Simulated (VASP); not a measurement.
# GaAs (P6_3mc) in VASP: further runs

One crystal, GaAs, is run at these levels: PBE; tasks: single point.

Program: VASP 6.6.1. These are calculated values, not measurements. Logs are shortened: lines on timing, memory, paths and dates and some standing lists are left out, and cuts for length are marked.

**1. The crystal as given**

Symmetry: P6_3mc, No. 186, hexagonal system. The conventional cell has a = 3.994 Å, b = 3.994 Å, c = 6.586 Å, α = 90.00°, β = 90.00°, γ = 120.00°. As (site symmetry 3m) has 4 Ga at 2.45 to 2.46 Å as nearest neighbours. Around Ga (site symmetry 3m) lie 4 As at 2.45 to 2.46 Å.

Measurements of this composition are mostly on another form, of space group No. 216.

**2. Single point, PBE**

INCAR

```
PREC     = Accurate       # precision mode
ENCUT    = 520            # plane-wave cutoff, eV
EDIFF    = 1E-6           # SCF threshold, eV
ISMEAR   = 0              # smearing method
SIGMA    = 0.017          # smearing width, eV
LREAL    = False          # projectors in reciprocal space
LASPH    = True           # aspherical terms in the spheres
NELM     = 80             # most SCF steps
ALGO     = Normal         # electronic algorithm
ISIF     = 2              # what is computed and relaxed
LWAVE    = False          # write WAVECAR
LCHARG   = True           # write CHGCAR
GGA      = PE             # functional
LELF     = True           # ELF
LVHAR    = True
```

KPOINTS

```
regular mesh
0
Gamma
  8 8 4
```

POSCAR

```
GaAs
1.0
    3.9935904432      0.0000000000      0.0000000000
   -1.9967952216      3.4585507761      0.0000000000
    0.0000000000      0.0000000000      6.5861091900
As Ga
2 2
Direct
    0.6666666667      0.3333333333      0.8740159000
    0.3333333333      0.6666666667      0.3740159000
    0.6666666667      0.3333333333      0.4999841000
    0.3333333333      0.6666666667      0.9999841000
```

Potentials or basis: VASP PAW PBE potentials, release 64 (As, Ga_d).

Run with:

```sh
cat potpaw_PBE.64/As/POTCAR potpaw_PBE.64/Ga_d/POTCAR > POTCAR
mpirun -np 1 vasp_std > vasp.out
```

OUTCAR:

```text
PREC = Accurate
   ENCUT = 520
   EDIFF = 1E-6
   ISMEAR = 0
   LREAL = False
   LASPH = True
   NELM = 80
   ISIF = 2
   GGA = PE

 ion  position               nearest neighbor table
   1  0.667  0.333  0.874-   4 2.45   4 2.45   4 2.45   3 2.46
   2  0.333  0.667  0.374-   3 2.45   3 2.45   3 2.45   4 2.46
   3  0.667  0.333  0.500-   2 2.45   2 2.45   2 2.45   1 2.46
   4  0.333  0.667  1.000-   1 2.45   1 2.45   1 2.45   2 2.46

  LATTYP: Found a hexagonal cell.
 ALAT       =     3.9935904432
 C/A-ratio  =     1.6491699096

  Lattice vectors:

 A1 = (   3.9935904432,   0.0000000000,   0.0000000000)
 A2 = (  -1.9967952216,   3.4585507761,   0.0000000000)
 A3 = (   0.0000000000,   0.0000000000,   6.5861091900)

Analysis of symmetry for initial positions (statically):
=====================================================================
 Subroutine PRICEL returns:
 Original cell was already a primitive cell.

 Routine SETGRP: Setting up the symmetry group for a
 hexagonal supercell.

 Subroutine GETGRP returns: Found 12 space group operations
 (whereof  6 operations were pure point group operations)
 out of a pool of 24 trial point group operations.

The static configuration has the point symmetry C_3v.
 The point group associated with its full space group is C_6v.

Analysis of symmetry for dynamics (positions and initial velocities):
=====================================================================
 Subroutine PRICEL returns:
 Original cell was already a primitive cell.

 Routine SETGRP: Setting up the symmetry group for a
 hexagonal supercell.

 Subroutine GETGRP returns: Found 12 space group operations
 (whereof  6 operations were pure point group operations)
 out of a pool of 24 trial point group operations.

The dynamic configuration has the point symmetry C_3v.
 The point group associated with its full space group is C_6v.

 Subroutine INISYM returns: Found 12 space group operations
 (whereof  6 operations are pure point group operations),
 and found     1 'primitive' translations

----------------------------------------------------------------------------------------

                                     Primitive cell

  volume of cell :      90.9676

  direct lattice vectors                    reciprocal lattice vectors
     3.993590443  0.000000000  0.000000000     0.250401240  0.144569223  0.000000000
    -1.996795222  3.458550776  0.000000000     0.000000000  0.289138447  0.000000000
     0.000000000  0.000000000  6.586109190     0.000000000  0.000000000  0.151834713

  length of vectors
     3.993590443  3.993590443  6.586109190     0.289138447  0.289138447  0.151834713

  position of ions in fractional coordinates (direct lattice)
     0.666666667  0.333333333  0.874015900
     0.333333333  0.666666667  0.374015900
     0.666666667  0.333333333  0.499984100
     0.333333333  0.666666667  0.999984100

  ion indices of the primitive-cell ions
   primitive index   ion index
                 1           1
                 2           2
                 3           3
                 4           4

----------------------------------------------------------------------------------------

 KPOINTS: regular mesh

Automatic generation of k-mesh.
 Grid dimensions read from file:
 generate k-points for:    8    8    4

 Generating k-lattice:

  Cartesian coordinates                     Fractional coordinates (reciprocal lattice)
     0.031300155  0.018071153  0.000000000     0.125000000  0.000000000  0.000000000
     0.000000000  0.036142306  0.000000000     0.000000000  0.125000000  0.000000000
     0.000000000  0.000000000  0.037958678     0.000000000  0.000000000  0.250000000

  Length of vectors
     0.036142306  0.036142306  0.037958678

  Shift w.r.t. Gamma in fractional coordinates (k-lattice)
     0.000000000  0.000000000  0.000000000

 Subroutine IBZKPT returns following result:
 ===========================================

 Found     30 irreducible k-points:

 Following reciprocal coordinates:
            Coordinates               Weight
  0.000000  0.000000  0.000000      1.000000
  0.125000  0.000000  0.000000      6.000000
  0.250000  0.000000  0.000000      6.000000
  0.375000  0.000000  0.000000      6.000000
  0.500000  0.000000  0.000000      3.000000
  0.125000  0.125000  0.000000      6.000000
[... 22 lines left out ...]
  0.250000  0.250000  0.500000      6.000000
  0.375000  0.250000  0.500000      6.000000
   k-points           NKPTS =     30   k-points in BZ     NKDIM =     30   number of bands    NBANDS=     22
   number of dos      NEDOS =    301   number of ions     NIONS =      4
   total plane-waves  NPLWV =  45000
   dimension x,y,z NGX =    30 NGY =   30 NGZ =   50
   dimension x,y,z NGXF=    60 NGYF=   60 NGZF=  100
   ions per type =               2   2
   NGX,Y,Z   is equivalent  to a cutoff of  12.49, 12.49, 12.62 a.u.
   NGXF,Y,Z  is equivalent  to a cutoff of  24.98, 24.98, 25.24 a.u.
 SYSTEM =  unknown system
   PREC   = accura    normal or accurate (medium, high low for compatibility)
   ISTART =      0    job   : 0-new  1-cont  2-samecut
   ICHARG =      2    charge: 1-file 2-atom 10-const
   ISPIN  =      1    spin polarized calculation?
   LNONCOLLINEAR =      F non collinear calculations
   LSORBIT =      F    spin-orbit coupling
   LASPH  =      T    aspherical Exc in radial PAW
   ENCUT  =  520.0 eV  38.22 Ry    6.18 a.u.   7.43  7.43 12.25*2*pi/ulx,y,z
   NELM   =     80;   NELMIN=  2; NELMDL= -5     # of ELM steps
   EDIFF  = 0.1E-05   stopping-criterion for ELM
   LREAL  =      F    real-space projection
   EDIFFG = 0.1E-04   stopping-criterion for IOM
   NSW    =      0    number of steps for IOM
   IBRION =     -1    ionic relax: 0-MD 1-quasi-New 2-CG
   NFREE  =      0    steps in history (QN), initial steepest desc. (CG)
   ISIF   =      2    stress and relaxation
   ISYM   =      2    0-nonsym 1-usesym 2-fastsym
   POTIM  = 0.5000    time-step for ionic-motion
   TEBEG  =    0.0;   TEEND  =   0.0 temperature during run
   PSTRESS=    0.0 pullay stress
   NELECT =      36.0000    total number of electrons
   NUPDOWN=      -1.0000    fix difference up-down
   EMIN   =  10.00;   EMAX   =-10.00  energy-range for DOS
   EFERMI =   0.00;   METHOD = LEGACY
   ISMEAR =     0;   SIGMA  =   0.02  broadening in eV -4-tet -1-fermi 0-gaus
   EFERMI_NEDOS =   21; number of points for ismear=-14 and -15
   IALGO  =     38    algorithm
   IMIX   =      4    mixing-type and parameters
     AMIX     =   0.40;   BMIX     =  1.00
     AMIX_MAG =   1.60;   BMIX_MAG =  1.00
  volume/ion in A,a.u.               =      22.74       153.47
  Fermi-wavevector in a.u.,A,eV,Ry     =   1.201933  2.271323 19.655549  1.444642
  Thomas-Fermi vector in A             =   2.337728
   LORBIT       =      0    0 simple, 1 ext, 2 COOP (PROOUT), +10 PAW based schemes
   GGA     = PE    functional components
   LHFCALC =     F    Hartree Fock is set to
   AEXX    =    0.0000 exact exchange contribution
   IVDW    =     0    specifies the selected vdW correction
   LEPSILON=     F    determine dielectric tensor
   LRPA    =     F    only Hartree local field effects (RPA)
 non-spin polarized calculation
 Gauss-broadening in eV      SIGMA  =   0.02
  energy-cutoff  :      520.00
  volume of cell :       90.97
 maximum number of plane-waves:      2475
 NGX is ok and might be reduce to    30
   NGX = 15   NGY = 15   NGZ = 25

 number of electron      35.9999964 magnetization

 Free energy of the ion-electron system (eV)
  ---------------------------------------------------
  ext. energy  EPLUGINS =         0.00000000
  ---------------------------------------------------
  free energy    TOTEN  =       -16.46448187 eV

  energy without entropy =      -16.46448187  energy(sigma->0) =      -16.46448187

 E-fermi :   4.0747     XC(G=0):  -9.5526

 val. band max:        3.9659149354   @ k =   0.0000   0.0000   0.0000
 cond. band min:       4.4391879063   @ k =   0.0000   0.0000   0.0000
 fundamental gap:      0.4732729709
 Fermi energy:         4.0746978852

 k-point     1 :       0.0000    0.0000    0.0000
  band No.  band energies     occupation
      1     -11.0091      2.00000
      2     -10.9323      2.00000
      3     -10.9291      2.00000
      4     -10.9291      2.00000
      5     -10.9169      2.00000
      6     -10.9169      2.00000
[... 14 lines left out ...]
     21       7.4461      0.00000
     22       7.4461      0.00000

 k-point     2 :       0.1250    0.0000    0.0000
  band No.  band energies     occupation
      1     -11.0139      2.00000
      2     -10.9428      2.00000
      3     -10.9287      2.00000
      4     -10.9257      2.00000
      5     -10.9125      2.00000
      6     -10.9125      2.00000
[... 14 lines left out ...]
     21       7.3567      0.00000
     22       7.8088      0.00000

 k-point     3 :       0.2500    0.0000    0.0000
  band No.  band energies     occupation
      1     -11.0250      2.00000
      2     -10.9727      2.00000
      3     -10.9213      2.00000
      4     -10.9185      2.00000
      5     -10.9023      2.00000
      6     -10.9018      2.00000
[... 14 lines left out ...]
     21       8.0481      0.00000
     22       8.3954      0.00000
[... 626 lines left out ...]
 k-point    29 :       0.2500    0.2500    0.5000
  band No.  band energies     occupation
      1     -11.0192      2.00000
      2     -11.0192      2.00000
      3     -10.9050      2.00000
      4     -10.9050      2.00000
      5     -10.9008      2.00000
      6     -10.9008      2.00000
[... 14 lines left out ...]
     21       8.7326      0.00000
     22       8.7326      0.00000

 k-point    30 :       0.3750    0.2500    0.5000
  band No.  band energies     occupation
      1     -11.0225      2.00000
      2     -11.0225      2.00000
      3     -10.9025      2.00000
      4     -10.9025      2.00000
      5     -10.9006      2.00000
      6     -10.9006      2.00000
[... 14 lines left out ...]
     21       8.7485      0.00000
     22       8.7485      0.00000

------------------------ aborting loop because EDIFF is reached ----------------------------------------

  FORCE on cell =-STRESS in cart. coord.  units (eV):
  Direction    XX          YY          ZZ          XY          YZ          ZX
  --------------------------------------------------------------------------------------
  -------------------------------------------------------------------------------------
  Total        1.6690004      1.6690004      1.6079674      0.0000000      0.0000000      0.0000000
  in kB       29.3954705     29.3954705     28.3205201      0.0000000      0.0000000      0.0000000
  external PRESSURE =      29.0371537 kB  Pullay stress =       0.0000000 kB

 VOLUME and BASIS-vectors are now :
 -----------------------------------------------------------------------------
  energy-cutoff  :      520.00
  volume of cell :       90.97
      direct lattice vectors                 reciprocal lattice vectors
     3.993590443  0.000000000  0.000000000     0.250401240  0.144569223  0.000000000
    -1.996795222  3.458550776  0.000000000     0.000000000  0.289138447  0.000000000
     0.000000000  0.000000000  6.586109190     0.000000000  0.000000000  0.151834713

 POSITION                                       TOTAL-FORCE (eV/Angst)
 -----------------------------------------------------------------------------------
      1.99680      1.15285      5.75636        -0.000000      0.000000     -0.014775
     -0.00000      2.30570      2.46331         0.000000      0.000000     -0.014775
      1.99680      1.15285      3.29295        -0.000000     -0.000000      0.014775
     -0.00000      2.30570      6.58600         0.000000      0.000000      0.014775
 -----------------------------------------------------------------------------------
    total drift:                               -0.000000     -0.000000      0.000285

  FREE ENERGIE OF THE ION-ELECTRON SYSTEM (eV)
  ---------------------------------------------------
  free  energy   TOTEN  =       -16.4644818670 eV

  energy  without entropy=      -16.4644818670  energy(sigma->0) =      -16.46448187
```

Run time: 28 s. Hardware: 1 thread of AMD EPYC 9R45 (Zen 5), shared host; peak memory 0.19 GiB.

Results:

- Free energy: -16.4645 eV
- Pressure: 2.9 GPa
- Largest force: 0.015 eV/Å
- Band gap on the k mesh: 0.47 eV, direct

Forces on the atoms (eV/Å):
```
As   0.000  0.000 -0.015
As   0.000  0.000 -0.015
Ga   0.000  0.000  0.015
Ga   0.000  0.000  0.015
```

Levels at points of the mesh, in eV from the valence-band top:
```tsv
k point	band 15	band 16	band 17	band 18	band 19	band 20	band 21	band 22
(0.00, 0.00, 0.00)	-1.25	-0.18	0.00	0.00	0.47	0.71	3.48	3.48
(0.50, 0.00, 0.00)	-4.11	-2.72	-2.42	-1.22	1.32	2.29	3.79	4.55
(0.00, 0.00, 0.50)	-0.71	-0.71	-0.71	-0.71	1.43	1.43	4.29	4.29
(0.50, 0.00, 0.50)	-2.21	-2.21	-2.09	-2.09	1.28	1.28	2.92	2.92
```

A k mesh can miss the band edges. A hybrid or GW would open this gap; PBE tends to underestimate it.

**3. Single point, PBE**

INCAR

```
ALGO = Fast ; EDIFF = 1E-6
ENCUT = 520 ; GGA = PE
ISIF = 2 ; ISMEAR = 0
LASPH = True ; LCHARG = False
LREAL = False ; LWAVE = False
NBANDS = 26 ; NELM = 100
PREC = Accurate ; SIGMA = 0.024
```

KPOINTS

```
k-points
0
Gamma
  8 8 4
```

POSCAR is that of step 2.

Potentials or basis: VASP PAW PBE potentials, release 64 (As, Ga_d).

Run with:

```sh
cat potpaw_PBE.64/As/POTCAR potpaw_PBE.64/Ga_d/POTCAR > POTCAR
mpirun -np 1 vasp_std > vasp.out
```

It took 72 s on 1 thread of Intel Xeon Platinum 8259CL at 2.50GHz (Skylake/Cascade Lake), shared host; peak memory 0.23 GiB.

Results (log left out):

- Free energy: -16.4645 eV
- Pressure: 2.9 GPa
- Largest force: 0.015 eV/Å
- Band gap on the k mesh: 0.47 eV, direct

Forces in eV/Å, atoms in the order of the input:
```
As   0.000  0.000 -0.015
As   0.000  0.000 -0.015
Ga   0.000  0.000  0.015
Ga   0.000  0.000  0.015
```

Stress tensor (GPa, compression positive):
```
2.98 0.00 0.00
0.00 2.98 0.00
0.00 0.00 2.87
```

Levels at points of the mesh, in eV from the valence-band top:
```csv
k point,band 16,band 17,band 18,band 19,band 20,band 21
"(0.00, 0.00, 0.00)",-0.18,0.00,0.00,0.47,0.71,3.48
"(0.50, 0.00, 0.00)",-2.72,-2.42,-1.22,1.32,2.29,3.79
"(0.00, 0.00, 0.50)",-0.71,-0.71,-0.71,1.43,1.43,4.29
"(0.50, 0.00, 0.50)",-2.21,-2.09,-2.09,1.28,1.28,2.91
```

A k mesh can miss the band edges. A hybrid or GW would open this gap; PBE tends to underestimate it.

**4. Single point, PBE**

INCAR

```
SYSTEM = GaAs
  PREC = Accurate
  ENCUT = 520
  EDIFF = 1E-7
  ISMEAR = 0
  SIGMA = 0.028999999999999998
  LREAL = .False.
  LASPH = .True.
  NELM = 80
  ALGO = Normal
  ISIF = 2
  LWAVE = .False.
  LCHARG = .True.
  GGA = PE
  LELF = .True.
  LVHAR = .True.
  NBANDS = 26
```

KPOINTS

```
regular mesh
0
Gamma
  8 8 4
  0 0 0
```

POSCAR is that of step 3.

Run with:

```sh
cat potpaw_PBE.64/As/POTCAR potpaw_PBE.64/Ga_d/POTCAR > POTCAR
mpirun -np 1 vasp_std > vasp.out
```

Wall time 2.2 min (1 thread of AMD EPYC 7R43 (Zen 3), shared host); peak memory 0.19 GiB.

It converged, with:

```
Free energy            : -16.4645 eV
Pressure               : 2.9 GPa
Largest force          : 0.015 eV/Å
Band gap on the k mesh : 0.47 eV, direct
```

Forces in eV/Å, atoms in the order of the input:
```
As   0.000  0.000 -0.015
As   0.000  0.000 -0.015
Ga   0.000  0.000  0.015
Ga   0.000  0.000  0.015
```

Stress tensor (GPa, compression positive):
```
2.97 0.00 0.00
0.00 2.97 0.00
0.00 0.00 2.86
```

Levels at points of the mesh, in eV from the valence-band top:
| k point | band 16 | band 17 | band 18 | band 19 | band 20 | band 21 |
| --- | --- | --- | --- | --- | --- | --- |
| (0.00, 0.00, 0.00) | -0.18 | 0.00 | 0.00 | 0.47 | 0.71 | 3.48 |
| (0.50, 0.00, 0.00) | -2.72 | -2.42 | -1.22 | 1.32 | 2.29 | 3.79 |
| (0.00, 0.00, 0.50) | -0.71 | -0.71 | -0.71 | 1.43 | 1.43 | 4.29 |
| (0.50, 0.00, 0.50) | -2.21 | -2.09 | -2.09 | 1.28 | 1.28 | 2.91 |

**5. For comparison**

An earlier run on the cell as given: functional PBEsol; potentials or basis VASP PAW PBE potentials, release 64 (As, Ga_d); cutoff 520 eV; k mesh 8 × 8 × 4; occupations fermi-dirac, width 0.05 eV; no spin polarisation.

- Pressure: -0.2 GPa
- Largest force: 0.007 eV/Å
- Band gap on the k mesh: 0.41 eV, direct

**6. The runs side by side**

```tsv
level	smearing	ladder	gap on the mesh (eV)	pressure (GPa)	largest force (eV/Å)
PBE	gaussian 0.017 eV	-	0.47	2.9	0.01
PBE	gaussian 0.024 eV	-	0.47	2.9	0.01
PBE	gaussian 0.029 eV	-	0.47	2.9	0.01
PBEsol	fermi-dirac 0.05 eV	free	0.41	-0.2	0.01
```

Alike in all rows: task single point; potentials or basis VASP PAW PBE potentials, release 64 (As, Ga_d); no spin polarisation; cell as given; k mesh 8 × 8 × 4; cutoff (eV) 520.

On the cell as given the gap runs from 0.41 eV (PBEsol) to 0.47 eV (PBE). The pressure there spans -0.2 GPa (PBEsol) to 2.9 GPa (PBE); a positive pressure means that this level wants a larger cell, a negative one a smaller.

Caveats: the PAW data sets were made with another functional, which shifts forces and pressure a little (some runs).

Absolute energies hang on the potentials; compare differences alone.
